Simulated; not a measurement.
Crystal: SnAs.

```
CELL_PARAMETERS angstrom
0.00000 2.84050 2.84050
2.84050 0.00000 2.84050
2.84050 2.84050 0.00000
ATOMIC_POSITIONS crystal
Sn 0.00000 0.00000 0.00000
As 0.50000 0.50000 0.50000
```

```yaml
Program: an electronic-structure code
Task: relaxation of cell and atoms
Functional: revPBE
Potentials_or_basis: built-in PAW
Cutoff: "420 eV (not typed: the program's choice for these potentials)"
k_mesh: 8 × 8 × 8
Occupations: fermi-dirac, width 0.05 eV
Spin: no spin polarisation
```

At the start: volume 22.92 Å³/atom.

Task: Where does the relaxation end?

Result: It ends after 5 steps and the volume is 24.96 Å³/atom (+8.9 %); space group Fm-3m (No. 225, to 0.05 Å).

Step by step:
```tsv
step	energy change (eV)	largest force (eV/Å)	volume (Å³)
1	0.0000	0.0000	45.84
2	-0.0402	0.0000	52.87
3	-0.0701	0.0000	50.31
4	-0.0708	0.0000	49.91
5	-0.0719	0.0000	49.91
```

Final structure:
```
CELL_PARAMETERS angstrom
0.00000 2.92230 2.92230
2.92230 0.00000 2.92230
2.92230 2.92230 0.00000
ATOMIC_POSITIONS crystal
Sn 0.00000 0.00000 0.00000
As 0.50000 0.50000 0.50000
```

Caveat: the plane-wave basis is chosen anew once the cell has moved, so the energies of steps on either side of that aren't comparable; the PAW data sets come from PBE, with cores solved anew for the run's functional, which leaves a small shift of forces and pressure.

The revPBE cell relaxation behind this (2 atoms in its input) took 3.3 s of wall time on 2 threads of Arm Neoverse V2, with a peak memory of 0.34 GiB. Command: `dft run input.yaml --threads 2 --pin off --max-ram 5632MiB --backend cpu --events-out ev --progress --plain --runs-dir out`. The host was shared, and the program was a development build.
